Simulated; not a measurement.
**Density of states of AlCr2B2**

```
Al Cr B
1.0
     1.46865   -5.52565    0.00000
     1.46865    5.52565    0.00000
     0.00000    0.00000    2.96750
Al Cr B
1 2 2
Direct
  0.50000 0.50000 0.50000
  0.85314 0.14686 0.00000
  0.14686 0.85314 0.00000
  0.70599 0.29401 0.50000
  0.29401 0.70599 0.50000
```

The cell comes from COD entry 4343334, which wasn't checked; take it as a given geometry.

Level of theory: DFT, PBE, all-electron LAPW, scalar-relativistic.

The runs use a Γ-centred 11×11×10 k mesh, Fermi–Dirac smearing of 0.05 eV, basis error target 1 meV/atom, spin-polarised from start moments Cr2 3, Cr3 3 μB (the moments died away, and the run ended non-magnetic).

(1) Which of the resolved shells contributes most within 0.3 eV of the Fermi level?

(2) Where is the centre of the filled Cr 3d states between -14 eV and the top of the filled states?

(3) Tabulate the density of states.

Answers

(1) Cr 3d, with 90 % of all states there; B 2p follows with 4 %.

(2) -2.36 eV from the Fermi level.

(3) States per eV and cell, averaged over 0.6 eV, from -9.4 to 3.6 eV, with energies (bin centres) from the Fermi level; empty bins are left out. The partial columns, the largest 3 alone, are projections on Löwdin-orthogonalised atomic shells (those that the program's projection atoms carry: the occupied ones and, for some elements, an empty d or f shell; other empty shells have no column), summed over atoms of an element. Weights on diffuse s and p shells depend on that basis and aren't pure angular character.
```csv
E (eV),total,Cr 3d,B 2p,Al 3p
-9.2,0.51,0.08,0.16,0.03
-8.6,0.77,0.12,0.27,0.06
-8.0,0.93,0.17,0.30,0.09
-7.4,1.15,0.25,0.36,0.12
-6.8,1.03,0.22,0.37,0.11
-6.2,1.45,0.34,0.62,0.14
-5.6,1.17,0.30,0.54,0.11
-5.0,1.79,0.51,0.85,0.18
-4.4,2.16,0.74,1.00,0.23
-3.8,2.39,0.98,0.95,0.30
-3.2,3.28,1.67,1.00,0.47
-2.6,3.81,2.25,0.61,0.80
-2.0,2.59,2.03,0.26,0.23
-1.4,1.54,1.26,0.15,0.08
-0.8,3.30,2.94,0.17,0.10
-0.2,4.48,4.01,0.20,0.10
0.4,1.51,1.40,0.05,0.05
1.0,3.95,3.44,0.25,0.18
1.6,4.28,3.45,0.44,0.26
2.2,2.21,1.52,0.44,0.14
2.8,1.30,0.70,0.35,0.12
3.4,2.34,1.05,0.62,0.14
```

The run behind this (5 atoms in its input) took 2.8 min on 2 threads (processor not recorded). The program was a development build.
